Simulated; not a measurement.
The system is NbB2.

```
CELL_PARAMETERS angstrom
3.08600 0.00000 0.00000
-1.54300 2.67255 0.00000
0.00000 0.00000 3.30600
ATOMIC_POSITIONS crystal
Nb 0.00000 0.00000 0.00000
B 0.66667 0.33333 0.50000
B 0.33333 0.66667 0.50000
```

* Program: an electronic-structure code
* Task: relaxation of cell and atoms
* Functional: rPW86-PBE
* Dispersion: rVV10
* Potentials or basis: built-in PAW
* Cutoff: 420 eV (not typed: the program's choice for these potentials)
* k mesh: 10 × 10 × 8
* Occupations: fermi-dirac, width 0.05 eV
* Spin: no spin polarisation

At the start: volume 9.09 Å³/atom.

Q: How do energy, volume and symmetry change on relaxing?

A: It ends after 7 steps and the volume is 9.38 Å³/atom (+3.2 %); space group P6/mmm (No. 191, to 0.05 Å).

The path:
| step | energy change (eV) | largest force (eV/Å) | volume (Å³) |
| --- | --- | --- | --- |
| 1 | 0.0000 | 0.0000 | 27.27 |
| 2 | -0.0218 | 0.0000 | 28.27 |
| 3 | -0.0230 | 0.0000 | 28.13 |
| 4 | -0.0230 | 0.0000 | 28.12 |
| 5 | -0.0246 | 0.0000 | 28.12 |
| 6 | -0.0246 | 0.0000 | 28.13 |
| 7 | -0.0246 | 0.0000 | 28.13 |

Final structure:
```cif
data_structure
_symmetry_space_group_name_H-M 'P 1'
_symmetry_Int_Tables_number 1
_cell_length_a 3.1080
_cell_length_b 3.1080
_cell_length_c 3.3625
_cell_angle_alpha 90.000
_cell_angle_beta 90.000
_cell_angle_gamma 120.000
_cell_volume 28.13
loop_
_atom_site_label
_atom_site_type_symbol
_atom_site_fract_x
_atom_site_fract_y
_atom_site_fract_z
_atom_site_occupancy
Nb1 Nb 0.00000 0.00000 0.00000 1
B1 B 0.66667 0.33333 0.50000 1
B2 B 0.33333 0.66667 0.50000 1
```

Caveat: the plane-wave basis is chosen anew once the cell has moved, so the energies of steps on either side of that aren't comparable; the PAW data sets come from PBE, with cores solved anew for the run's functional, which leaves a small shift of forces and pressure.

Time and hardware: the run behind this (3 atoms in its input) needed 8.8 s of wall time on 2 threads of Arm Neoverse V1, with a peak memory of 0.34 GiB. Launch command: `dft run input.yaml --threads 2 --pin off --max-ram 5120MiB --backend cpu --events-out ev --progress --plain --runs-dir out`. The host was shared with other jobs. The program was a development build.
